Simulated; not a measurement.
## ScPt under compression and expansion

```
CELL_PARAMETERS angstrom
3.28943 0.00000 0.00000
0.00000 3.28943 0.00000
0.00000 0.00000 3.28943
ATOMIC_POSITIONS crystal
Sc 0.50000 0.50000 0.50000
Pt 0.00000 0.00000 0.00000
```

Structure from Materials Project entry mp-892 (possibly hypothetical), not relaxed further.

Spin polarisation is left out, and whether a magnetic state lies lower isn't shown here.

Spin–orbit coupling is left out, though it moves levels of the heavy atoms by tenths of an eV or more.

Levels of theory: DFT, PBE, all-electron LAPW, scalar-relativistic; DFT, PBE, PAW with the program's default frozen-core files, scalar-relativistic.

For LAPW: a Γ-centred 12×12×12 k mesh, Fermi–Dirac smearing of 0.08 eV, basis error target 1 meV/atom, no spin polarisation. PAW takes a cutoff of 420 eV at this cell. The runs share mesh, smearing and spin set-up. Plane-wave (PAW) pressures include the program's estimate of the Pulay term.

The cell above is scaled evenly, with fractional coordinates and shape held.

```tsv
V/V(cell)	V (Å³/atom)	P, LAPW (GPa)	P, PAW (GPa)	free energy over the lowest listed, PAW (meV/atom)
0.9405	16.738	12.14	12.13	45.9
0.9800	17.441	?	?	?
1.0000	17.796	1.95	1.94	1.2
1.0200	18.152	-0.81	-0.82	0.0
1.0600	18.864	-5.52	-5.53	14.5
```

Q: Fill in the row V/V(cell) = 0.9800.

A: P, LAPW (GPa) = 5.03, P, PAW (GPa) = 5.01, free energy over the lowest listed, PAW (meV/atom) = 8.9.

Q: What do Birch–Murnaghan fits to the pressures give?

A: LAPW: V0 = 18.04 Å³/atom, B0 = 137 GPa, B0′ = 4.4; PAW: V0 = 18.04 Å³/atom, B0 = 137 GPa, B0′ = 4.4.

PAW's V0 lies -0.01 % from the all-electron value and its B0 0.0 %. Symmetry fixes shape and coordinates here, so this is the relaxed modulus.

Cost: 10 timed runs behind this (inputs of 2 atoms) took 3.4 to 23 s of wall time each (median 14 s), on one thread of Intel Xeon 6975P-C (Granite Rapids). Launch command: `dft run input.yaml --threads 1 --pin off --max-ram 2048MiB --backend cpu --events-out ev --progress --plain --runs-dir out`. The hosts were shared with other jobs. The program was a development build.
